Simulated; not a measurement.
**Cu3Pd at 8 GPa (stress–strain coefficients): relaxed-ion elastic tensor**

These are results of DFT PBEsol, scalar-relativistic, plane waves, PAW, not measurements. Settings: 420 eV plane-wave cutoff, Γ-centred 12×12×12 mesh, Fermi-Dirac smearing of 0.15 eV. No spin polarisation.

The cell, relaxed at 8 GPa:
```xyz
4
Lattice="3.6057 0.0000 0.0000 0.0000 3.6057 0.0000 0.0000 0.0000 3.6057" Properties=species:S:1:pos:R:3 pbc="T T T"
Cu    0.0000    1.8028    1.8028
Cu    1.8028    0.0000    1.8028
Cu    1.8028    1.8028    0.0000
Pd    0.0000    0.0000    0.0000
```

In a metal, frequencies and elastic constants depend on the k mesh and the smearing, soft modes and shear constants most. Other phases may be more stable at this pressure.

Task: Give the relaxed-ion elastic constants (GPa, Voigt order xx yy zz yz xz xy, on the axes of the cell above).

Result:
C11 = 266.7, C12 = 192.2, C13 = 192.2, C22 = 266.7, C23 = 192.2, C33 = 266.7, C44 = 107.8, C55 = 107.8, C66 = 107.8 GPa; the others vanish.

Task: Is the crystal stable against homogeneous strain?

Result: Yes: the least eigenvalue of the tensor is 74.6 GPa.

Task: And the moduli of a polycrystal (Hill averages)?

Result: B = 217 GPa, G = 70 GPa, E = 191 GPa, ν = 0.35.

Time and hardware: a run of the PBEsol elastic-constant calculation behind this (4 atoms in its input) needed 3.4 min of wall time on one thread of Arm Neoverse V1, with a peak memory of 0.74 GiB. The command was `dft run input.yaml --threads 1 --pin off --max-ram 3072MiB --backend cpu --events-out ev --progress --plain --runs-dir out`. The host was shared, so the time is rough. The program was a development build.
